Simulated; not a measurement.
# VO2: field gradients as cell or settings change, part 3 of 4

More tests of how the quadrupolar parameters of VO2 respond to changes of cell, atoms or settings. The cell is an entry of the Crystallography Open Database (COD). Its positions were relaxed in an earlier run. Planned: z stretched by +1 %, ions relaxed; z stretched by +2 %, ions relaxed; z stretched by +3 %, ions relaxed; functional LDA at the relaxed positions.

DFT, PBE, plane-wave PAW, default files, scalar-relativistic, frozen cores, as far as a step names no other. Earlier steps stand in the parts before.

## Step 4: Z stretched by +3 %, ions relaxed

File input.yaml:

```yaml
crystal:
  lattice:
    - [5.3488734658, 0.0, 0.0]
    - [0.0, 4.517, 0.0]
    - [-2.2919801254, 0.0, 5.0076913781]
  atoms:
    - { symbol: V, position: [0.2469633265, 0.0060780103, 0.2319902762], spin: 1.0 }
    - { symbol: V, position: [0.7530366735, 0.5060780103, 0.2680097238], spin: 1.0 }
    - { symbol: V, position: [0.7530366735, 0.9939219897, 0.7680097238], spin: 1.0 }
    - { symbol: V, position: [0.2469633265, 0.4939219897, 0.7319902762], spin: 1.0 }
    - { symbol: O, position: [0.1019127892, 0.7962055062, 0.8970292458] }
    - { symbol: O, position: [0.8980872108, 0.2962055062, 0.6029707542] }
    - { symbol: O, position: [0.8980872108, 0.2037944938, 0.1029707542] }
    - { symbol: O, position: [0.1019127892, 0.7037944938, 0.3970292458] }
    - { symbol: O, position: [0.4010260326, 0.3028522743, 0.0965852578] }
    - { symbol: O, position: [0.5989739674, 0.8028522743, 0.4034147422] }
    - { symbol: O, position: [0.5989739674, 0.6971477257, 0.9034147422] }
    - { symbol: O, position: [0.4010260326, 0.1971477257, 0.5965852578] }
magnetization:
  spin_polarized: true
kpoints:
  mp_grid: { grid: [8, 8, 8] }
scf:
  occupations: { method: fermi_dirac, width: 0.05 }
hamiltonian:
  xc: pbe
  pseudopotentials: { kind: paw, frozen_core: stored }
output:
  forces: true
  stress: true
  populations: true
  efg: { quadrupole_moments_barn: { V: -0.052, O: -0.02558 } }
relax:
  f_tol: 0.02
  max_steps: 60
```

Command:

```
> dft run input.yaml --threads 4 --pin off --max-ram 8192MiB --backend cpu --events-out ev --progress --plain --runs-dir out
```

Standard output:

```text
Warning: output.stress: scf.convergence.dr2_threshold = 1e-7 eV (the SCF's general default) is looser than the 1.2e-9 eV advised for a printed stress (1e-10 eV for each atom of the cell: 12). What an SCF threshold leaves in a stress goes as its square root, and in the free energy as the threshold itself, and one threshold admits the most on a small cell: of the crystals measured, under no hybrid functional and no lock of the moments, on runs that ended without the residual-converged pass, on stresses that held no estimate of that error, the worst erred by over 100 MPa in a component at 1e-7 eV an atom and by under 5 at 1e-10. Every solve of this run answers to scf.convergence.dr2_threshold, and the tensor of one is reported: a single SCF on the reported geometry and on this run's grids (its basis.xc_grid and basis.ecutrho_ratio typed), with scf.convergence.dr2_threshold at 1.2e-9 eV or tighter, prints it and tightens no other solve. Else set scf.convergence.dr2_threshold to 1.2e-9 eV or tighter. The threshold is an SCF's pass mark: one that does not reach it within its budget of iterations ends unconverged, or closes short of it on a stop that the run arms, and scf.convergence.dr2_threshold's page says what that costs each kind of run
Warning: RAYON_NUM_THREADS=4 ignored (pool sized by the plan → 4); use --threads N
Engine: dft, x86_64-unknown-linux-gnu
Pseudopotentials: kind: paw
Pseudopotential: V, paw, valence charge 13, recommended cutoff 420 eV (normal), V.paw
Pseudopotential: O, paw, valence charge 6, recommended cutoff 420 eV (normal), O.paw
Functional definition: PBE
  parameter kappa = 0.804
  parameter beta = 0.06672455060314922
  exchange = pbe_x(kappa = kappa, mu = beta*pi^2/3)
  correlation = pbe_c(beta = beta)
Crystal: 12 atoms, lattice volume = 120.990 Å³
Basis set: ecut = 420 eV, 2373 PW (Γ), exchange–correlation on 72×64×80 points (8 copies of the dense FFT grid, shifted against one another)
Bands: 64, of which v1, the nominal top of the filled ones, is band 50 counted from 1 (49 counted from 0)
Symmetry: 4 space group operations
Space group: P21/c (ITA 14), of the structure as read, at distance tolerance 4.9e-5 Å
Magnetic group: BNS 14.75 (UNI 82), of the structure as read, at distance tolerance 4.9e-5 Å
k-points: 170 of 512
Non-local potential: V, projectors of the file, l = 0: 3, l = 1: 2, l = 2: 3, l = 3: 1
Non-local potential: O, projectors of the file, l = 0: 2, l = 1: 2, l = 2: 1
PAW form: soft (Blöchl's): semilocal exchange-correlation on the pseudo side does not see the compensation charge
PAW one-centre angular grid: V, 590 points (default); XC on 64 Gauss nodes
PAW one-centre angular grid: O, 110 points (default); XC on 64 Gauss nodes
Initial density: superposition of atomic densities (chi_scale 0.1, normalization cell, long waves kept (reshape's long-wave potential 0.00 eV rms))
Starting moments: Σ|m| = 4 μB on 4 of 12 sites
Initial wavefunctions: pseudopotential atomic-orbital guess
Functional: x = pbe(κ = 0.804, μ = 0.2195149727645171), c = pbe(β = 0.06672455060314922)
iter 1 solved again at ethr=2.74e-3 eV; its pass at ethr=3.10e-3 eV (dr2=2.74e0 eV) is discarded
SCF iter   1: F=—  HF=-16198.346593 eV  |F-HF|=—  |Δ(HF+E_count)|=         —  Δρ=2.96e-2 (↑2.75e-2 ↓2.96e-2)  dr2=2.76e0  dr2_m=2.03e-1  M=3.975 μB ∫|m|=4.397 μB  β_m=0.30  ethr=2.74e-3  ⟨swp⟩=1.0  Hψ=96202  notcnv=0
Mixer restart at iter 1: flushing history
preconditioner: auto → Kerker (q_TF=auto, 2.643 Å⁻¹)  [metal: Δε(μ)=0.002 eV  Ē_g=9.502 eV  σ=0.050 eV  W_gap=0.01  n_scr=34 (ndim 8)  ℏωp=27.8 eV  f_vac=0.000  D(μ)=6.49/eV (n_scr^D=70)]
spin=Collinear: Kerker preconditioning applied to the charge; magnetization (m = ρ↑ − ρ↓) channel mixes plain (no charge-response kernel on spin).
SCF iter   2: F=—  HF=-16197.292019 eV  |F-HF|=—  |Δ(HF+E_count)|=    1.05e0  Δρ=2.27e-2 (↑2.27e-2 ↓2.05e-2)  dr2=1.57e0  dr2_m=1.24e-1  M=3.992 μB ∫|m|=4.508 μB  β_m=0.58  ethr=2.74e-3  ⟨swp⟩=2.0  Hψ=25740  notcnv=0
SCF iter   3: F=—  HF=-16197.425402 eV  |F-HF|=—  |Δ(HF+E_count)|=   1.33e-1  Δρ=8.71e-3 (↑8.38e-3 ↓8.71e-3)  dr2=3.93e-1  dr2_m=1.18e-2  M=4.000 μB ∫|m|=4.748 μB  β_m=0.66  ethr=1.57e-3  ⟨swp⟩=2.1  Hψ=35492  notcnv=0  defer=2
SCF iter   4: F=—  HF=-16197.318385 eV  |F-HF|=—  |Δ(HF+E_count)|=   1.07e-1  Δρ=3.66e-3 (↑3.47e-3 ↓3.66e-3)  dr2=6.08e-2  dr2_m=1.16e-3  M=4.000 μB ∫|m|=4.930 μB  β_m=0.83  ethr=3.93e-4  ⟨swp⟩=2.9  Hψ=44551  notcnv=0  defer=570
SCF iter   5: F=—  HF=-16197.358752 eV  |F-HF|=—  |Δ(HF+E_count)|=         —  Δρ=1.95e-3 (↑1.95e-3 ↓1.48e-3)  dr2=1.25e-2  dr2_m=1.84e-4  M=4.000 μB ∫|m|=4.969 μB  β_m=0.83  ethr=6.08e-5  ⟨swp⟩=2.1  Hψ=36544  notcnv=0  defer=628
Mixer restart at iter 5: flushing history
SCF iter   6: F=—  HF=-16197.364722 eV  |F-HF|=—  |Δ(HF+E_count)|=   5.97e-3  Δρ=1.26e-3 (↑1.26e-3 ↓1.01e-3)  dr2=4.80e-3  dr2_m=4.02e-5  M=4.000 μB ∫|m|=4.978 μB  β_m=0.73  ethr=1.25e-5  ⟨swp⟩=2.0  Hψ=41532  notcnv=0  defer=628
SCF iter   7: F=—  HF=-16197.364952 eV  |F-HF|=—  |Δ(HF+E_count)|=   2.30e-4  Δρ=4.60e-4 (↑4.60e-4 ↓4.14e-4)  dr2=1.03e-3  dr2_m=7.62e-6  M=4.000 μB ∫|m|=4.973 μB  β_m=0.86  ethr=4.80e-6  ⟨swp⟩=2.0  Hψ=35468  notcnv=0  defer=631
SCF iter   8: F=—  HF=-16197.365768 eV  |F-HF|=—  |Δ(HF+E_count)|=   8.16e-4  Δρ=2.83e-4 (↑2.83e-4 ↓2.46e-4)  dr2=3.60e-4  dr2_m=1.29e-6  M=4.000 μB ∫|m|=4.972 μB  β_m=0.79  ethr=1.03e-6  ⟨swp⟩=2.0  Hψ=30758  notcnv=0  defer=631
SCF iter   9: F=—  HF=-16197.365834 eV  |F-HF|=—  |Δ(HF+E_count)|=   6.58e-5  Δρ=1.11e-4 (↑1.11e-4 ↓1.05e-4)  dr2=7.48e-5  dr2_m=1.46e-7  M=4.000 μB ∫|m|=4.972 μB  β_m=0.79  ethr=3.60e-7  ⟨swp⟩=2.0  Hψ=30897  notcnv=0  defer=631
SCF iter  10: F=—  HF=-16197.365836 eV  |F-HF|=—  |Δ(HF+E_count)|=   1.81e-6  Δρ=4.95e-5 (↑4.95e-5 ↓3.48e-5)  dr2=7.11e-6  dr2_m=9.41e-8  M=4.000 μB ∫|m|=4.971 μB  β_m=0.82  ethr=7.48e-8  ⟨swp⟩=2.0  Hψ=30582  notcnv=0  defer=631
SCF iter  11: F=-16197.365834 eV  HF=-16197.365839 eV  |F-HF|=4.54e-6  |Δ(HF+E_count)|=   3.36e-6  Δρ=4.07e-5 (↑4.07e-5 ↓2.57e-5)  dr2=5.05e-6  dr2_m=6.71e-8  M=4.000 μB ∫|m|=4.970 μB  ethr=7.11e-9  ⟨swp⟩=1.6  Hψ=57696  notcnv=0
SCF 1 converged in 11 iterations: F = -16197.365834 eV  dr2 = 5.05e-6
relax step   1: F+E_penalty+E_count = -16197.36583432 eV  Δ(F+E_penalty+E_count) = +0.000e0 eV  max|allowed force component| = 1.680e-1 eV/Å  Δτ_max = 0.0000 Å  (11 SCF iters, dr2 threshold 1.00e-5 eV, accepted)
[... from here on, the SCF cycles and remarks between the steps are left out ...]
relax step   2: F+E_penalty+E_count = -16197.37107568 eV  Δ(F+E_penalty+E_count) = -5.241e-3 eV  max|allowed force component| = 1.364e-1 eV/Å  Δτ_max = 0.0053 Å  (5 SCF iters, dr2 threshold 1.76e-6 eV, accepted)
relax step   3: F+E_penalty+E_count = -16197.37956517 eV  Δ(F+E_penalty+E_count) = -8.489e-3 eV  max|allowed force component| = 9.117e-2 eV/Å  Δτ_max = 0.0141 Å  (8 SCF iters, dr2 threshold 1.16e-6 eV, accepted)
relax step   4: F+E_penalty+E_count = -16197.38266749 eV  Δ(F+E_penalty+E_count) = -3.102e-3 eV  max|allowed force component| = 1.139e-1 eV/Å  Δτ_max = 0.0098 Å  (7 SCF iters, dr2 threshold 3.71e-6 eV, accepted)
relax step   5: F+E_penalty+E_count = -16197.38995058 eV  Δ(F+E_penalty+E_count) = -7.283e-3 eV  max|allowed force component| = 9.770e-2 eV/Å  Δτ_max = 0.0295 Å  (8 SCF iters, dr2 threshold 5.79e-6 eV, accepted)
relax step   6: F+E_penalty+E_count = -16197.39039571 eV  Δ(F+E_penalty+E_count) = -4.451e-4 eV  max|allowed force component| = 7.143e-2 eV/Å  Δτ_max = 0.0294 Å  (8 SCF iters, dr2 threshold 7.02e-6 eV, accepted)
relax step   7: F+E_penalty+E_count = -16197.39394711 eV  Δ(F+E_penalty+E_count) = -3.551e-3 eV  max|allowed force component| = 9.773e-3 eV/Å  Δτ_max = 0.0130 Å  (7 SCF iters, dr2 threshold 2.73e-6 eV, accepted)
relax step   8: F+E_penalty+E_count = -16197.39394840 eV  Δ(F+E_penalty+E_count) = -1.288e-6 eV  max|allowed force component| = 9.850e-3 eV/Å  Δτ_max = 0.0000 Å  (3 SCF iters, accepted)
NSCF: frozen V_eff on 170 k-points
the band table was solved once a step of the walk had ended and its energy, with any forces and stress, was formed, with the checks that follow a solve (89581 applications of the Hamiltonian). They found nothing against the state; the energy, forces and stress were not computed again (output.eigenvalues in the input reference)
SCF converged after 3 iterations
Magnetization: 3.9999 μB (52.0000 up, 48.0000 down)
Absolute magnetization: 4.9304 μB (∫|ρ↑−ρ↓|, with the PAW one-centre terms)
Spin contamination: 0.0819 ħ² per cell (⟨S²⟩ above its minimum at these occupations)
Per-site moments (μB) at R_I (Å): [(0.8119656490039744, 0.7653327627690859), (0.8119656490039747, 0.7653327627690858), (0.8119656490039742, 0.7653327627690857), (0.8119656490039748, 0.7653327627690862), (-0.05168235085720302, 0.7669962579572271), (-0.05168235085720324, 0.7669962579572274), (-0.05168235085720286, 0.7669962579572274), (-0.05168235085720325, 0.7669962579572269), (-0.04933935808364559, 0.7653327627690859), (-0.049339358083645556, 0.7653327627690858), (-0.04933935808364562, 0.7653327627690857), (-0.049339358083645396, 0.7653327627690862)]
Free energy (F): -16197.393948 eV
Harris-Foulkes:  -16197.393948 eV  (|F-HF|=6.80e-8)
Internal energy: -16197.346382 eV  (E = F + TS)
E sigma→0 (E₀):  -16197.370165 eV
Entropy (-TS):   -0.047566 eV (-3.964 meV/atom)
Fermi energy:    10.666527 eV
--- Per-component energies (eV) ---
  E_band       = -918.526207
  E_kinetic    = 2735.313226
  E_local      = -7202.029217  (includes V_loc(G=0)·N_el)
  E_nonlocal   = 184.821655
  E_hartree    = 2914.948072
  E_xc         = -1109.374149
  E_vxc        = -1411.102620  (∫ρ·V_xc dr)
  E_paw        = -5703.012810  (= ΣΔE_a)
  E_vpaw       = -1055.434809  (= ΣTr[D̂ρ^β])
  E_aug_tail   = 0.020526  (compensation charges beyond the density's cutoff)
  E_ewald      = -8018.033687
  E_smearing   = -0.047566  (= −TS)
  E_closure    = 0.000000  (closes the sum)
  Σ components = -16197.393948   (vs F -16197.393948, Δ=0.00e0)
--- Forces (eV/Å), atoms counted from 1 ---
  atom   1  V      0.00585043    -0.00984968     0.00708385
  atom   2  V     -0.00585043    -0.00984968    -0.00708385
  atom   3  V     -0.00585043     0.00984968    -0.00708385
  atom   4  V      0.00585043     0.00984968     0.00708385
  atom   5  O     -0.00034936     0.00341587    -0.00458271
  atom   6  O      0.00034936     0.00341587     0.00458271
  atom   7  O      0.00034936    -0.00341587     0.00458271
  atom   8  O     -0.00034936    -0.00341587    -0.00458271
  atom   9  O      0.00164915    -0.00365444    -0.00301027
  atom  10  O     -0.00164915    -0.00365444     0.00301027
  atom  11  O     -0.00164915     0.00365444     0.00301027
  atom  12  O      0.00164915     0.00365444    -0.00301027
  max |Σ_I F_I| component: 1.73e-18 eV/Å
--- Stress (GPa, compression-positive) ---
        0.695286       0.000000      -2.029292
        0.000000       1.204026       0.000000
       -2.029295       0.000000      -8.174709
  P = ⅓ Tr σ = -2.0918 GPa (-20.918 kbar)
--- PAW observables at the nuclei: V_zz in 10²¹ V/m², potentials from the cell's mean, atoms counted from 1 ---
  atom   1  V  V_zz =    -1.425353   η = 0.7863   by run symmetry: allowed   C_q = +1.7922 MHz
            electrostatic potential = -2690.010291 V   contact ρ = 66008.905300 e/Å³   contact ρ_s (e/Å³): all electrons -0.531019, valence +1.289567
  atom   2  V  V_zz =    -1.425353   η = 0.7863   by run symmetry: allowed   C_q = +1.7922 MHz
            electrostatic potential = -2690.010291 V   contact ρ = 66008.905300 e/Å³   contact ρ_s (e/Å³): all electrons -0.531019, valence +1.289567
  atom   3  V  V_zz =    -1.425353   η = 0.7863   by run symmetry: allowed   C_q = +1.7922 MHz
            electrostatic potential = -2690.010291 V   contact ρ = 66008.905300 e/Å³   contact ρ_s (e/Å³): all electrons -0.531019, valence +1.289567
  atom   4  V  V_zz =    -1.425353   η = 0.7863   by run symmetry: allowed   C_q = +1.7922 MHz
            electrostatic potential = -2690.010291 V   contact ρ = 66008.905300 e/Å³   contact ρ_s (e/Å³): all electrons -0.531019, valence +1.289567
  atom   5  O  V_zz =    -3.038803   η = 0.5416   by run symmetry: allowed   C_q = +1.8796 MHz
            electrostatic potential = -624.383179 V   contact ρ = 2158.034240 e/Å³   contact ρ_s (e/Å³): all electrons -0.128989, valence -0.216477
  atom   6  O  V_zz =    -3.038803   η = 0.5416   by run symmetry: allowed   C_q = +1.8796 MHz
            electrostatic potential = -624.383179 V   contact ρ = 2158.034240 e/Å³   contact ρ_s (e/Å³): all electrons -0.128989, valence -0.216477
  atom   7  O  V_zz =    -3.038803   η = 0.5416   by run symmetry: allowed   C_q = +1.8796 MHz
            electrostatic potential = -624.383179 V   contact ρ = 2158.034240 e/Å³   contact ρ_s (e/Å³): all electrons -0.128989, valence -0.216477
  atom   8  O  V_zz =    -3.038803   η = 0.5416   by run symmetry: allowed   C_q = +1.8796 MHz
            electrostatic potential = -624.383179 V   contact ρ = 2158.034240 e/Å³   contact ρ_s (e/Å³): all electrons -0.128989, valence -0.216477
  atom   9  O  V_zz =    -2.959292   η = 0.6369   by run symmetry: allowed   C_q = +1.8304 MHz
            electrostatic potential = -624.613623 V   contact ρ = 2157.800804 e/Å³   contact ρ_s (e/Å³): all electrons -0.090035, valence -0.172683
  atom  10  O  V_zz =    -2.959292   η = 0.6369   by run symmetry: allowed   C_q = +1.8304 MHz
            electrostatic potential = -624.613623 V   contact ρ = 2157.800804 e/Å³   contact ρ_s (e/Å³): all electrons -0.090035, valence -0.172683
  atom  11  O  V_zz =    -2.959292   η = 0.6369   by run symmetry: allowed   C_q = +1.8304 MHz
            electrostatic potential = -624.613623 V   contact ρ = 2157.800804 e/Å³   contact ρ_s (e/Å³): all electrons -0.090035, valence -0.172683
  atom  12  O  V_zz =    -2.959292   η = 0.6369   by run symmetry: allowed   C_q = +1.8304 MHz
            electrostatic potential = -624.613623 V   contact ρ = 2157.800804 e/Å³   contact ρ_s (e/Å³): all electrons -0.090035, valence -0.172683
--- Band table (eV; the first three rows and the last of 340) ---
  k-point 0 ↑: bands = ["-55.3759", "-55.3671", "-55.3439", "-55.3427", "-29.4123", "-29.4049", "-29.2215", "-29.2129", "-29.1718", "-29.1605", "-29.1478", "-29.1306", "-29.1087", "-29.0962", "-29.0923", "-29.0912", "-9.2563", "-8.0166", "-7.9678", "-7.8374", "-7.5536", "-7.4443", "-7.3454", "-7.3202", "3.0493", "3.6500", "3.8552", "3.8734", "4.0508", "4.7992", "4.8051", "5.1806", "5.2775", "5.6003", "5.6777", "6.4154", "6.4479", "6.4769", "6.6390", "6.9110", "6.9249", "7.0194", "7.7532", "8.1565", "8.2331", "8.5666", "8.5903", "9.3086", "9.7261", "9.9632", "9.9991", "10.2231", "10.3697", "10.4807", "10.6578", "11.0465", "11.1837", "11.9727", "12.0376", "12.4085", "12.5429", "12.8889", "12.9965", "14.5188"]
[... 3 lines left out ...]
--- Relaxed structure (8 steps of the walk, 8 accepted, 0 SCFs on fresh bases) ---
  F+E_penalty+E_count = -16197.39394840 eV   max|allowed force component| = 9.850e-3 eV/Å
  atoms:
    - { symbol: V, position: [0.24901410302978771, 0.003976288203629609, 0.22230805810099014] }
    - { symbol: V, position: [0.7509858969702123, 0.5039762882036296, 0.27769194189900986] }
    - { symbol: V, position: [0.7509858969702123, 0.9960237117963704, 0.7776919418990098] }
    - { symbol: V, position: [0.2490141030297877, 0.4960237117963705, 0.7223080581009901] }
    - { symbol: O, position: [0.10370502185664393, 0.7974268728858812, 0.9012342942813953] }
    - { symbol: O, position: [0.8962949781433561, 0.2974268728858814, 0.5987657057186048] }
    - { symbol: O, position: [0.8962949781433559, 0.20257312711411873, 0.0987657057186047] }
    - { symbol: O, position: [0.1037050218566439, 0.7025731271141189, 0.4012342942813953] }
    - { symbol: O, position: [0.402833897337533, 0.30295380726308224, 0.09763900725511385] }
    - { symbol: O, position: [0.5971661026624671, 0.8029538072630822, 0.4023609927448862] }
    - { symbol: O, position: [0.5971661026624672, 0.6970461927369179, 0.9023609927448862] }
    - { symbol: O, position: [0.40283389733753294, 0.19704619273691776, 0.5976390072551138] }
--- Löwdin populations: 12 sites ---
  site symbol       q [e]    m [muB]
     0      V     11.6398     1.1195
     1      V     11.6398     1.1195
     2      V     11.6398     1.1195
     3      V     11.6398     1.1195
     4      O      6.6297    -0.0653
     5      O      6.6297    -0.0653
     6      O      6.6297    -0.0653
     7      O      6.6297    -0.0653
     8      O      6.6495    -0.0629
     9      O      6.6495    -0.0629
    10      O      6.6495    -0.0629
    11      O      6.6495    -0.0629
  spilling = 0.003241 (of n_electrons = 100.000000)
```

Wall time 2.7 min (4 threads of Intel Xeon 6975P-C (Granite Rapids), shared host); peak memory 2.4 GiB.

Relaxation path:

```csv
step,energy change (eV),largest force component (eV/Å)
1,0.0000,0.168
2,-0.0052,0.136
3,-0.0137,0.091
4,-0.0168,0.114
5,-0.0241,0.098
6,-0.0246,0.071
7,-0.0281,0.010
8,-0.0281,0.010
```

Atom 4 and its like (V) moved farthest, 0.060 Å; the mean move was 0.030 Å.

State: no gap over 0.1 eV on the mesh, largest force 0.013 eV/Å, pressure -2.1 GPa, net moment 4.00 μB.

What changed since step 2 (V_zz in 10²¹ V/m²):

```csv
site,atoms,"V_zz, step 2","V_zz, step 4","η, step 2","η, step 4","m, step 2 (μB)","m, step 4 (μB)"
V,"1, 2, 3, …",-0.75,-1.43,0.58,0.79,0.81,0.81
O5,"5, 6, 7, …",-2.92,-3.04,0.61,0.54,-0.05,-0.05
O9,"9, 10, 11, …",-2.84,-2.96,0.71,0.64,-0.05,-0.05
```

The sizes of the gradients above 0.15 moved by 4 % in the median, 89 % at the site that moves most (small gradients counted from 0.15; V, -0.75 to -1.43). With rigid cores the core electrons don't respond to the crystal's field.

(Part 3 of 4 ends here.)
